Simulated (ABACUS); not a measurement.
# Si (Im-3m) in ABACUS: reference runs

Reference runs on Si: the cell as given and a disturbed copy.

All numbers are computed with ABACUS 3.10.1; they aren't measurements. Logs are shortened: lines on timing, memory, paths and dates and some standing lists are left out, and cuts for length are marked.

### Step 1. The structure

Symmetry: Im-3m, No. 229, cubic system. The conventional cell has a = 6.672 Å, b = 6.672 Å, c = 6.672 Å, α = 90.00°, β = 90.00°, γ = 90.00°. Si (site symmetry -4m2) is surrounded by 4 Si at 2.36 Å.

This isn't the form of Si at room conditions, which is diamond.

### Step 2. Single point, PBE

Input file INPUT:

```
INPUT_PARAMETERS
suffix              Si
calculation         scf
basis_type          pw
pseudo_dir          ./
symmetry            1
dft_functional      pbe
ecutwfc             36
pseudo_rcut         10
nspin               1
nbands              16
ks_solver           dav
smearing_method     fd
smearing_sigma      0.00367493
scf_thr             1e-08
scf_nmax            100
mixing_type         broyden
mixing_beta         0.7
cal_force           1
cal_stress          1
out_chg             1
out_pot             2
out_elf             1
```

Input file STRU:

```
ATOMIC_SPECIES
Si 28.0850 Si.upf

LATTICE_CONSTANT
1.8897261246

LATTICE_VECTORS
-3.3360831900 3.3360831900 3.3360831900
3.3360831900 -3.3360831900 3.3360831900
3.3360831900 3.3360831900 -3.3360831900

ATOMIC_POSITIONS
Direct

Si
0.0
6
0.5000000000 0.7500000000 0.2500000000 1 1 1
0.2500000000 0.7500000000 0.5000000000 1 1 1
0.2500000000 0.5000000000 0.7500000000 1 1 1
0.5000000000 0.2500000000 0.7500000000 1 1 1
0.7500000000 0.5000000000 0.2500000000 1 1 1
0.7500000000 0.2500000000 0.5000000000 1 1 1
```

Input file KPT:

```
K_POINTS
0
Gamma
6 6 6 0 0 0
```

Potentials or basis: PseudoDojo NC SR 0.4.1 PBE standard, plane waves.

Command:

```
> OMP_NUM_THREADS=1 mpirun -np 4 abacus > log
```

running log:

```text
ABACUS v3.10.1

               Atomic-orbital Based Ab-initio Computation at UStc

 ------------------------------------------------------------------------------------

 READING GENERAL INFORMATION
                           global_out_dir = OUT.Si/
                           global_in_card = INPUT
                               pseudo_dir = ./
                              orbital_dir =
                                    DSIZE = 4
                                    GSIZE = 1

 READING UNITCELL INFORMATION
                                    ntype = 1
                  lattice constant (Bohr) = 1.88973
              lattice constant (Angstrom) = 1

 READING ATOM TYPE 1
                               atom label = Si
                      L=0, number of zeta = 1
                      L=1, number of zeta = 1
                      L=2, number of zeta = 1
             number of atom for this type = 6

                        TOTAL ATOM NUMBER = 6
DIRECT COORDINATES
    atom                   x                   y                   z     mag                  vx                  vy                  vz
taud_Si1            0.5000000000        0.7500000000        0.2500000000  0.0000        0.0000000000        0.0000000000        0.0000000000
taud_Si2            0.2500000000        0.7500000000        0.5000000000  0.0000        0.0000000000        0.0000000000        0.0000000000
taud_Si3            0.2500000000        0.5000000000        0.7500000000  0.0000        0.0000000000        0.0000000000        0.0000000000
taud_Si4            0.5000000000        0.2500000000        0.7500000000  0.0000        0.0000000000        0.0000000000        0.0000000000
taud_Si5            0.7500000000        0.5000000000        0.2500000000  0.0000        0.0000000000        0.0000000000        0.0000000000
taud_Si6            0.7500000000        0.2500000000        0.5000000000  0.0000        0.0000000000        0.0000000000        0.0000000000

                          Volume (Bohr^3) = 1002.23
                             Volume (A^3) = 148.515

 Lattice vectors: (Cartesian coordinate: in unit of a_0)
             -3.33608            +3.33608            +3.33608
             +3.33608            -3.33608            +3.33608
             +3.33608            +3.33608            -3.33608
 Reciprocal vectors: (Cartesian coordinate: in unit of 2 pi/a_0)
                   +0           +0.149876           +0.149876
            +0.149876                  +0           +0.149876
            +0.149876           +0.149876                  +0
 The esolver type has been set to : ksdft_pw

                PAO radial cut off (Bohr) = 10

 Read in pseudopotential file is Si.upf
                     pseudopotential type = NC
          exchange-correlation functional = PBE
                 nonlocal core correction = 1
                        valence electrons = 4
                                     lmax = 2
                           number of zeta = 2
                     number of projectors = 6
                           L of projector = 0
                           L of projector = 0
                           L of projector = 1
                           L of projector = 1
                           L of projector = 2
                           L of projector = 2
     initial pseudo atomic orbital number = 24

 SETUP THE ELECTRONS NUMBER
            electron number of element Si = 4
      total electron number of element Si = 24
            AUTOSET number of electrons:  = 24
                           occupied bands = 12
                                   NBANDS = 16
                                   NLOCAL = 54

 SETUP THE PLANE WAVE BASIS
 energy cutoff for charge/potential (unit:Ry) = 144
            fft grid for charge/potential = [ 45, 45, 45 ]
                        fft grid division = [ 1, 1, 1 ]
        big fft grid for charge/potential = [ 45, 45, 45 ]
                                     nbxx = 24300
                                     nrxx = 24300

 SETUP PLANE WAVES FOR CHARGE/POTENTIAL
                    number of plane waves = 29101
                         number of sticks = 1279

 PARALLEL PW FOR CHARGE/POTENTIAL
     PROC   COLUMNS(POT)             PW
        1            320           7275
        2            320           7275
        3            320           7275
        4            319           7276
 --------------- sum -------------------
        4           1279          29101
                            number of |g| = 262
                                  max |g| = 12.9836
                                  min |g| = 0

----------- Double Check Mixing Parameters Begin ------------
mixing_type: broyden
mixing_beta: 0.7
mixing_gg0: 1
mixing_gg0_min: 0.1
mixing_ndim: 8
----------- Double Check Mixing Parameters End ------------

[... 27 lines left out ...]

 SETUP K-POINTS
                                    nspin = 1
                   Input type of k points = Monkhorst-Pack(Gamma)
                                   nkstot = 216
                       right hand lattice = 1
(for reciprocal lattice: )
                             BRAVAIS TYPE = 3
                     BRAVAIS LATTICE NAME = 03. Cubic F (face-centered)
                                    ibrav = 3
                       right hand lattice = 1
(for k-lattice: )
                             BRAVAIS TYPE = 3
                     BRAVAIS LATTICE NAME = 03. Cubic F (face-centered)
                                    ibrav = 3
                       right hand lattice = 1
                        ROTATION MATRICES = 48
                               nkstot_ibz = 16
K-POINTS REDUCTION ACCORDING TO SYMMETRY
     IBZ    DIRECT_X    DIRECT_Y    DIRECT_Z  WEIGHT  ibz2bz
       1  0.00000000  0.00000000  0.00000000  0.0046       0
       2 -0.16666667  0.16666667  0.00000000  0.0556       1
       3 -0.33333333  0.33333333  0.00000000  0.0556       2
       4  0.50000000  0.50000000  0.00000000  0.0278       3
       5 -0.33333333  0.16666667  0.16666667  0.1111       7
       6  0.50000000  0.33333333  0.16666667  0.2222       8
[... 8 lines left out ...]
      15  0.50000000  0.50000000  0.33333333  0.0556      93
      16  0.50000000  0.50000000  0.50000000  0.0046     129

                               nkstot now = 16
[... K-POINTS DIRECT COORDINATES: 16 rows ...]

           k-point number in this process = 16
       minimum distributed K point number = 16
[... stars of the k points ...]

[... K-POINTS CARTESIAN COORDINATES: 16 rows ...]

[... K-POINTS DIRECT COORDINATES: 16 rows ...]

 SETUP PLANE WAVES FOR WAVE FUNCTIONS
     energy cutoff for wavefunc (unit:Ry) = 36
              fft grid for wave functions = [ 45, 45, 45 ]
                    number of plane waves = 5425
                         number of sticks = 411

 PARALLEL PW FOR WAVE FUNCTIONS
     PROC   COLUMNS(POT)             PW
        1            102           1354
        2            103           1357
        3            103           1357
        4            103           1357
 --------------- sum -------------------
        4            411           5425

 SETUP NONLOCAL PSEUDOPOTENTIALS IN PLANE WAVE BASIS
 Si non-local projectors:
 projector 1 L=0
 projector 2 L=0
 projector 3 L=1
 projector 4 L=1
 projector 5 L=2
 projector 6 L=2
      TOTAL NUMBER OF NONLOCAL PROJECTORS = 108

 Init Non-Local PseudoPotential table :
 Init Non-Local-Pseudopotential done.

                                     npwx = 921

 Make real space PAO into reciprocal space.
       max mesh points in Pseudopotential = 1001
     dq(describe PAO in reciprocal space) = 0.01
                                    max q = 724

 number of pseudo atomic orbitals for Si is 2
WARNING: norm of atomic wavefunction # 2 of atomic type Si is 0.999847, renormalized

 -------------------------------------------
 SELF-CONSISTENT
 -------------------------------------------
                                 init_chg = atomic

 PW ALGORITHM --------------- ION=   1  ELEC=   1--------------------------------
 Notice: Threshold on eigenvalues was too large.
 hsover_error=0.24 > DRHO=0.220545
 Origin diag ethr = 0.01
 New diag ethr = 0.000918939

 Density error is 0.227332711032
                          Error Threshold = 0.000918939448255
----------------------------------------------------------
     Energy           Rydberg                 eV
----------------------------------------------------------
 E_KohnSham     -50.6671672871       -689.3621766238
 E_Harris       -49.1937634619       -669.3154891454
 E_Fermi        0.2688013525         3.6572300239
----------------------------------------------------------
[... 75 lines left out ...]
 Density error is 9.82211885101e-09
                          Error Threshold = 3.80619292218e-10
----------------------------------------------------------
     Energy           Rydberg                 eV
----------------------------------------------------------
 E_KohnSham     -50.6759947271       -689.4822801065
 E_KS(sigma->0) -50.6758821796       -689.4807488191
 E_Harris       -50.6757289356       -689.4786638277
 E_band         -1.2402704009        -16.8747445129
 E_one_elec     1.0380722430         14.1236974400
 E_Hartree      8.5114804437         115.8046324498
 E_xc           -18.4805222309       -251.4404043563
 E_Ewald        -41.7448000878       -567.9671430652
 E_entropy(-TS) -0.0002250950        -0.0030625748
 E_descf        0.0000000000         0.0000000000
 E_exx          0.0000000000         0.0000000000
 E_Fermi        0.3221669447         4.3833061553
----------------------------------------------------------

 charge density convergence is achieved
 final etot is -689.48228011 eV
 EFERMI = 4.3833061553 eV
The vacuum level is 6.7829796593 eV

 STATE ENERGY(eV) AND OCCUPATIONS    NSPIN == 1
 1/16 kpoint (Cartesian) = 0.0000 0.0000 0.0000 (891 pws)
       1       -7.45161     0.00925926
       2       -2.91274     0.00925926
       3       -2.91274     0.00925926
       4       -2.78204     0.00925926
       5       -2.78204     0.00925926
       6       -2.78204     0.00925926
[... 8 lines left out ...]
      15        6.37867    4.31551e-20
      16        7.20737    2.73559e-27
[... 76 lines left out ...]
       3       -4.41891       0.444444
       4       -2.46937       0.444444
       5       -1.24491       0.444444
       6       0.205509       0.444444
[... 8 lines left out ...]
      15        6.76990    8.28095e-22
      16        7.19062    1.83559e-25

[... levels at 10 further k points ...]

------------------------------------------------------------------------------------------
 TOTAL-FORCE (eV/Angstrom)
------------------------------------------------------------------------------------------
                       Si1         0.0000000000         0.0000000000         0.0000000000
                       Si2         0.0000000000         0.0000000000         0.0000000000
                       Si3         0.0000000000         0.0000000000         0.0000000000
                       Si4         0.0000000000         0.0000000000         0.0000000000
                       Si5         0.0000000000         0.0000000000         0.0000000000
                       Si6         0.0000000000         0.0000000000         0.0000000000
------------------------------------------------------------------------------------------

----------------------------------------------------------------
 TOTAL-STRESS (KBAR)
----------------------------------------------------------------
        18.8862669345         0.0000000000         0.0000000000
         0.0000000000        18.8862669345        -0.0000000000
        -0.0000000000        -0.0000000000        18.8862669345
----------------------------------------------------------------
 TOTAL-PRESSURE: 18.886267 KBAR

 --------------------------------------------
 !FINAL_ETOT_IS -689.4822801064675559 eV
 --------------------------------------------
```

Run time: 4.8 s. Hardware: 4 MPI ranks of Intel Xeon 6975P-C (Granite Rapids), shared host; peak memory 0.24 GiB.

Results:

```
Free energy            : -689.4823 eV
Pressure               : 1.9 GPa
Band gap on the k mesh : 0.11 eV, indirect (least direct gap 0.35 eV)
```

Levels at points of the mesh, in eV from the valence-band top:
| k point | band 8 | band 9 | band 10 | band 11 | band 12 | band 13 | band 14 | band 15 | band 16 |
| --- | --- | --- | --- | --- | --- | --- | --- | --- | --- |
| (0.00, 0.00, 0.00) | -2.87 | -2.87 | -2.09 | -2.09 | -2.09 | 2.04 | 2.04 | 2.04 | 2.87 |
| (0.50, 0.50, 0.00) | -3.67 | -3.23 | -2.08 | -1.32 | -0.70 | 1.16 | 2.30 | 2.66 | 2.79 |
| (0.50, 0.50, 0.50) | -1.84 | -1.84 | 0.00 | 0.00 | 0.00 | 0.35 | 0.35 | 0.35 | 2.96 |

A k mesh can miss the band edges.

### Step 3. Single point, PBE (atoms moved at random, drawn with an rms of 0.05 Å)

INPUT is that of step 2.

Input file STRU:

```
ATOMIC_SPECIES
Si 28.0850 Si.upf

LATTICE_CONSTANT
1.8897261246

LATTICE_VECTORS
-3.3360831900 3.3360831900 3.3360831900
3.3360831900 -3.3360831900 3.3360831900
3.3360831900 3.3360831900 -3.3360831900

ATOMIC_POSITIONS
Direct

Si
0.0
6
0.5011050000 0.7516610000 0.2521510000 1 1 1
0.2455790000 0.7491610000 0.4946220000 1 1 1
0.2569390000 0.5059100000 0.7511720000 1 1 1
0.5009960000 0.2474460000 0.7432780000 1 1 1
0.7512140000 0.5048140000 0.2496510000 1 1 1
0.7514790000 0.2569920000 0.4986460000 1 1 1
```

KPT is that of step 2.

Potentials or basis: PseudoDojo NC SR 0.4.1 PBE standard, plane waves.

Command:

```
> OMP_NUM_THREADS=1 mpirun -np 4 abacus > log
```

Wall time 29 s (4 MPI ranks of Intel Xeon 6975P-C (Granite Rapids), shared host); peak memory 0.36 GiB.

Results (log left out):

```yaml
Free_energy: -689.4592 eV
Pressure: 1.9 GPa
Largest_force: 0.460 eV/Å
Band_gap_on_the_k_mesh: none (metal or under the smearing width)
```

Forces in eV/Å, atoms in the order of the input:
```
Si   0.060 -0.209  0.281
Si   0.046  0.219  0.120
Si  -0.020 -0.090 -0.212
Si   0.456  0.034 -0.050
Si  -0.262 -0.256 -0.124
Si  -0.281  0.303 -0.014
```

Stress tensor (GPa, compression positive):
```
 1.74 -0.33 -0.45
-0.33  1.78 -0.11
-0.45 -0.11  2.21
```

Levels at points of the mesh, in eV from the Fermi level:
```
           k point  band 8  band 9  band 10  band 11  band 12  band 13  band 14  band 15  band 16
(0.00, 0.00, 0.00)   -2.92   -2.88    -2.16    -2.13    -2.11     1.91     2.00     2.05     2.49
(0.50, 0.00, 0.00)   -3.73   -3.27    -2.14    -1.36    -0.73     1.13     2.24     2.60     2.72
(0.00, 0.50, 0.00)   -3.74   -3.23    -2.15    -1.34    -0.75     1.14     2.26     2.58     2.78
(0.50, 0.50, 0.00)   -3.70   -3.30    -2.09    -1.39    -0.75     1.08     2.26     2.62     2.72
(0.00, 0.00, 0.50)   -3.73   -3.23    -2.11    -1.38    -0.76     1.10     2.28     2.57     2.80
(0.50, 0.00, 0.50)   -3.70   -3.32    -2.12    -1.38    -0.72     1.11     2.23     2.64     2.70
(0.00, 0.50, 0.50)   -3.72   -3.29    -2.13    -1.36    -0.73     1.12     2.24     2.63     2.72
(0.50, 0.50, 0.50)   -1.90   -1.86    -0.11    -0.06     0.02     0.29     0.29     0.34     2.90
```
